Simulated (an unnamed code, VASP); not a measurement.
# Cross-check of LiFeAs between VASP and the unnamed code, part 3 of 3

Aim: how closely do two programs agree when they are given the same cell, functional and k mesh? The structure shown comes from an earlier run, which isn't shown and may have moved the atoms alone.

VASP 6.6.1 and the unnamed code.

So far: Set-up; the unnamed code: elastic constants, PBEsol; VASP: elastic constants, PBEsol.

## 4. Comparison

Known differences besides the potentials themselves: VASP starts from the moments at which the unnamed code ended; the data sets hold 68 valence electrons in the unnamed code (on its default PAW (the set named soft_2) files) and 32 in VASP; the cutoff is 420 eV in the unnamed code and 750 eV in VASP; the unnamed code makes its cores anew for this functional, VASP keeps those of its PBE data sets; VASP takes each elastic constant from one size of strain, the unnamed code from those that its log lists. Total energies have different zeros and are not compared.

Compared:

| quantity | unnamed code | VASP | difference |
| --- | --- | --- | --- |
| C11 (GPa) | 167.3 | 166.7 | +0.39 % |
| C22 (GPa) | 167.3 | 166.7 | +0.39 % |
| C33 (GPa) | 109.8 | 111.1 | -1.23 % |
| C12 (GPa) | 42.3 | 43.5 | -2.82 % |
| C13 (GPa) | 35.0 | 36.2 | -3.18 % |
| C23 (GPa) | 35.0 | 36.2 | -3.18 % |
| C44 (GPa) | 30.4 | 30.3 | +0.48 % |
| C55 (GPa) | 30.4 | 30.3 | +0.48 % |
| C66 (GPa) | 57.8 | 58.7 | -1.48 % |

## 5. Results

| Quantity | Value |
| --- | --- |
| difference in C13 (elastic constants, PBEsol) | -3.2 % |

What this shows: The difference in C13 is -3.2 % (elastic constants, PBEsol), within the 5 % picked in this series as the mark of a large difference. The data sets hold unlike numbers of valence electrons (68 in the unnamed code and 32 in VASP), so part of the differences may come from the potentials. How closely two codes agree says nothing of how well the functional describes the real material.

What the underlying runs cost (PBEsol, spin-polarised, LiFeAs, 6 atoms, k-mesh 6×6×4), on shared hosts:

| program | run | cutoff | hardware | wall time |
| --- | --- | --- | --- | --- |
| VASP | finite displacements and strains | 750 eV | 2 MPI ranks of Intel Xeon Platinum 8488C (Sapphire Rapids) | not given |
| unnamed code | elastic constants | 420 eV | 4 threads of Intel Xeon Platinum 8559C (Emerald Rapids) | 2.1 min |

[Hosts, paths, dates, database ids (printed as entryN), source tags and the programs' standing remarks are cut or masked in the printed files.]

[VASP runs that did not converge can be left out without a line of their own.]
